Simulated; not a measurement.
**H2O single point**

input.yaml

```yaml
crystal:
  lattice:
    - [4.495254, 0.0, 0.0]
    - [2.247627, -3.893144, 0.0]
    - [0.0, 0.0, -7.317181]
  atoms:
    - { symbol: O, position: [0.6648, 0.6704, 0.9369] }
    - { symbol: O, position: [0.3352, 0.3296, 0.4369] }
    - { symbol: O, position: [0.3255, 0.349, 0.0631] }
    - { symbol: O, position: [0.6745, 0.651, 0.5631] }
    - { symbol: H, position: [0.6636, 0.6728, 0.8037] }
    - { symbol: H, position: [0.3364, 0.3272, 0.3037] }
    - { symbol: H, position: [0.5363, 0.9274, 0.9817] }
    - { symbol: H, position: [0.4637, 0.0726, 0.4817] }
    - { symbol: H, position: [0.4514, 0.4504, 0.0183] }
    - { symbol: H, position: [0.5486, 0.5496, 0.5183] }
    - { symbol: H, position: [0.0982, 0.4504, 0.0183] }
    - { symbol: H, position: [0.9018, 0.5496, 0.5183] }
  symmetry: { tolerance: 0.0003 }
kpoints:
  mp_grid: { grid: [7, 7, 4], shift: [0, 0, 0] }
  band_path:
    path:
      - [0.0, 0.0, 0.0]
      - [0.0, 0.5, 0.0]
      - [0.33334531, 0.66667265, 0.0]
      - [0.66665469, 0.33332735, 0.0]
      - [0.0, 0.0, 0.0]
      - [0.0, 0.0, 0.5]
      - [0.66665469, 0.33332735, 0.5]
      - [0.33334531, 0.66667265, 0.5]
      - [0.0, 0.5, 0.5]
      - [0.0, 0.5, 0.0]
      - [0.0, 0.0, 0.0]
    npoints: 6
magnetization:
  spin_polarized: false
scf:
  occupations: { method: fermi_dirac }
  lower_state_search: "off"
  max_iter: 200
hamiltonian:
  pseudopotentials: { kind: paw }
  xc: r2scan
basis:
  ecutwfc: 500
  fft_grid_basis: typed
output:
  forces: true
  stress: true
  eigenvalues: true
  bader: true
  populations: true
  elf: true
  write_potential: true
  volumetric_format: npy
  dos:
    e_range: [-12, 8]
    de: 0.05
    projected: { site_lists: { H: [H], O: [O] } }
checkpoint:
  read: saved_state
```

The run starts from an earlier solution of this cell. 

Output (shortened):

```
SCF iter   1: F=-2403.6352 eV  Δρ=7.57e-4  dr2=9.41e-5  dr2_τ=3.52e-4
SCF iter   2: F=-2403.6354 eV  Δρ=3.80e-4  dr2=1.86e-5  dr2_τ=8.86e-5
SCF iter   3: F=-2403.6354 eV  Δρ=1.17e-4  dr2=2.84e-6  dr2_τ=7.78e-6
SCF iter   4: F=-2403.6354 eV  Δρ=1.18e-5  dr2=1.04e-7  dr2_τ=4.05e-8
SCF iter   5: F=-2403.6354 eV  Δρ=4.51e-6  dr2=1.75e-8  dr2_τ=3.87e-9
Free energy (F): -2403.6354 eV
Harris-Foulkes:  -2403.6354 eV  (|F-HF|=1.51e-8)
Internal energy: -2403.6354 eV  (E = F + TS)
E sigma→0 (E₀):  -2403.6354 eV
Fermi energy:    -0.5899 eV
--- Forces (eV/Å), atoms counted from 1 ---
  atom   1  O      0.0000    -1.9547    -1.1925
  atom   2  O      0.0000     1.9547    -1.1925
  atom   3  O      0.0000     2.3670    -1.5281
  atom   4  O      0.0000    -2.3670    -1.5281
  atom   5  H      0.0000    -0.1277     0.2724
  atom   6  H      0.0000     0.1277     0.2724
  atom   7  H      0.0000     2.0251     0.7748
  atom   8  H      0.0000    -2.0251     0.7748
  atom   9  H      1.1698    -1.1531     0.8367
  atom  10  H     -1.1698     1.1531     0.8367
  atom  11  H     -1.1698    -1.1531     0.8367
  atom  12  H      1.1698     1.1531     0.8367
--- Stress (GPa, compression-positive) ---
        4.4961       0.0000       0.0000
        0.0000      -4.5392       0.0000
        0.0000       0.0000       1.2454
  P = ⅓ Tr σ = 0.4007 GPa (4.007 kbar)
--- Löwdin populations: 12 sites ---
  site symbol       q [e]
     0      O      6.7154
     1      O      6.7154
     2      O      6.7081
     3      O      6.7081
     4      H      0.6020
     5      H      0.6020
     6      H      0.6186
     7      H      0.6186
     8      H      0.5900
     9      H      0.5900
    10      H      0.5900
    11      H      0.5900
  spilling = 0.0110 (of n_electrons = 32.0000)
--- Bader charges: 12 sites ---
  site symbol  charge [e]  shift [e]
     0      O     -1.2646     0.0032
     1      O     -1.2646     0.0032
     2      O     -1.2969     0.0085
     3      O     -1.2969     0.0085
     4      H      0.6355     0.0029
     5      H      0.6355     0.0029
     6      H      0.6166     0.0005
     7      H      0.6166     0.0005
     8      H      0.6548     0.0041
     9      H      0.6548     0.0041
    10      H      0.6548     0.0041
    11      H      0.6548     0.0041
```

Absolute energies hang on the potentials; compare differences alone.

Origin: a database entry at a rescaled volume. Caveats: the exchange-correlation potential is rough where the density is thin; forces this large suggest misplaced atoms in the database entry; atoms or cell far from equilibrium.

Time and hardware: the run behind this (12 atoms in its input) needed 3.6 min (wall time) on one thread (processor not recorded). The program was a development build.
